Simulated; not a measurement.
# HgPd: how the axes shrink under pressure

HgPd, P4/mmm, a = 3.070 Å, c = 3.817 Å. The structure is a COD entry; whether it is the stable form wasn't checked. The program: PBE, PAW, 420 eV, Γ-centred 14×14×12 mesh on 2 atoms, Gaussian smearing 0.10 eV; no spin polarisation. Cell and atoms are relaxed at each pressure, and no other structure is tried, so the rows at high pressure may lie past a change of phase. y = 100 ln(c/c0) with c0 = 3.8169 Å, so nearly a change in per cent. The pressures are the targets, met within 0.06 GPa.

```tsv
P (GPa)	y	100 ln(a/a0)
-3.0	?	?
0.0	0.00	0.00
3.0	-0.77	-0.82
8.0	-1.90	-1.97
15.0	-3.21	-3.27
30.0	-5.35	-5.43
60.0	-8.18	-8.50
```

**Question.** Fit y = c1 P + c2 P² to the other rows, give the linear compressibility along c, and predict the missing y.

**Answer.** Least squares on the rows shown. y = −0.2315 P + 0.001594 P². The linear compressibility along c is −c1/100 = 2.31 per TPa, against 2.34 along a from the same fit to the last column (its missing entry is 0.94): the crystal is about as stiff along both at low pressure. The runs next to zero pressure give 2.86 and 2.93, so a parabola over the whole range misstates the start. With a term in P³ added, the coefficient of P becomes -0.2627, 13 % more, which shows how far this figure hangs on the form. At P = -3.0 the fit asked for gives 0.71. The run gave 0.94, so the fit is 0.23 too low, within twice the rms miss on the fitted rows (0.12).

Spin–orbit coupling is left out, which can shift energies with elements as heavy as these.

Run times: 7 of the runs behind this (inputs of 2 atoms) needed 20 to 47 s of wall time each (median 32 s), on one thread (processor not recorded). Among them: PBE cell relaxation, 47 s. The program was a development build.
